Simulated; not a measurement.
Polymorphs of SrPb₃

Computed with DFT PBE, scalar-relativistic, plane waves, PAW. All cells share a 420 eV cutoff and Γ-centred k meshes spaced at most 0.3 Å⁻¹ (0.19 for metals, 2π included).

Temperature and zero-point effects are left out. The comparison covers the computed candidates alone. The k mesh leaves about 4 meV/atom of noise in metals. Spin–orbit coupling is left out. No run is spin-polarised.

| # | started from | space group | atoms | V (Å³/atom) | ΔE (meV/atom) | gap on mesh (eV) |
| --- | --- | --- | --- | --- | --- | --- |
| 1 | database cell | Pm-3m (No. 221) | 4 | 32.2 | 0 | 0.00 |
| 2 | A15 type | Pm-3n (No. 223) | 8 | 33.7 | 170 | 0.00 |
| 3 | anti-Li3N type | P6/mmm (No. 191) | 4 | 48.5 | 710 | 0.00 |

The lowest structure: Space group Pm-3m (No. 221), cubic, a = 5.050 Å. Sr has 12 Pb at 3.57 Å; Pb is coordinated by 4 Sr at 3.57 Å and 8 Pb at 3.57 Å. Its energy against the elements is -0.35 eV/atom. Energies over the elements count from the lowest elemental structures computed at the same level, with no empirical corrections.

Space group Pm-3m (No. 221). a = 5.050 Å, b = 5.050 Å, c = 5.050 Å, α = 90.00°, β = 90.00°, γ = 90.00°
| atom | site | symmetry | x | y | z |
| --- | --- | --- | --- | --- | --- |
| Sr | 1a | m-3m | 0.0000 | 0.0000 | 0.0000 |
| Pb | 3c | 4/mm.m | 0.5000 | 0.5000 | 0.0000 |

The second: Space group Pm-3n (No. 223), cubic, a = 6.460 Å. Sr is coordinated by 12 Pb at 3.61 Å; Pb has 2 Pb at 3.23 Å, 4 Sr at 3.61 Å and 8 Pb at 3.96 Å.

Cost: 10 of the runs behind this needed 2.9 s to 5 min of wall time each (median 55 s), on 1 to 2 threads of various AMD EPYC and Arm Neoverse processors (where recorded). Launch command of the longest: `dft run input.yaml --threads 1 --pin off --max-ram 2560MiB --backend cpu --events-out ev --progress --plain --runs-dir out`. Some hosts were shared, and the program was a development build.
